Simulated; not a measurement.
NiCl2:

```
Ni Cl
1.0
     1.77150    1.02278    5.77833
    -1.77150    1.02278    5.77833
     0.00000   -2.04555    5.77833
Ni Cl
1 2
Direct
  0.00000 0.00000 0.00000
  0.75000 0.75000 0.75000
  0.25000 0.25000 0.25000
```

| Quantity | Value |
| --- | --- |
| Program | unnamed code |
| Task | single point |
| Functional | PBE |
| Potentials or basis | built-in PAW |
| Cutoff | 420 eV (not typed: the program's choice for these potentials) |
| k mesh | 9 × 9 × 9 |
| Occupations | fermi-dirac, width 0.05 eV |
| Spin | collinear spin, ferromagnetic start |
| Starting moments | [1.0, 0.0, 0.0] μB |

On this cell: pressure -4.7 GPa; largest force 1.196 eV/Å; net moment 2.00 μB per cell; site moments Ni +1.51; Cl +0.21 μB; band gap on the k mesh 1.13 eV, indirect (least direct gap 1.22 eV).

The same run follows on a disturbed copy (atoms moved at random, drawn with an rms of 0.05 Å):

```
Ni Cl
1.0
     1.77150    1.02278    5.77833
    -1.77150    1.02278    5.77833
     0.00000   -2.04555    5.77833
Ni Cl
1 2
Direct
  0.99526 0.01311 0.99291
  0.75715 0.73630 0.75473
  0.25692 0.24841 0.24160
```

Task: What changes?

Result: The energy moves by +5.3 meV/atom; pressure -4.7 GPa; largest force 1.268 eV/Å; net moment 2.00 μB per cell; site moments Ni +1.51; Cl +0.20, +0.21 μB; band gap on the k mesh 1.10 eV, indirect (least direct gap 1.20 eV).

Forces in eV/Å, atoms in the order of the input:
```
Ni   0.158 -0.058 -0.127
Cl  -0.110  0.069 -1.140
Cl  -0.048 -0.012  1.267
```

Stress tensor (GPa, compression positive):
```
-4.15 -0.04 -0.19
-0.04 -4.17  0.25
-0.19  0.25 -5.79
```

Caveats: odd divisions of the mesh miss points on the zone boundary, where band edges often lie, so the gap on the mesh can be too wide; a cell with one magnetic atom can't hold antiferromagnetic order, which such compounds often take; forces of over 1 eV/Å show positions far from the minimum, so gaps and moduli don't describe the material at rest (some runs).

A k mesh can miss the band edges.

Run times: of two timed runs behind this (PBE single point; inputs of 3 atoms), the shorter took 11 s of wall time and the longer 83 s, on 2 threads of Arm Neoverse V1. Launch command: `dft run input.yaml --threads 2 --pin off --max-ram 5632MiB --backend cpu --events-out ev --progress --plain --runs-dir out`. The hosts were shared, so the times are rough. The program was a development build.
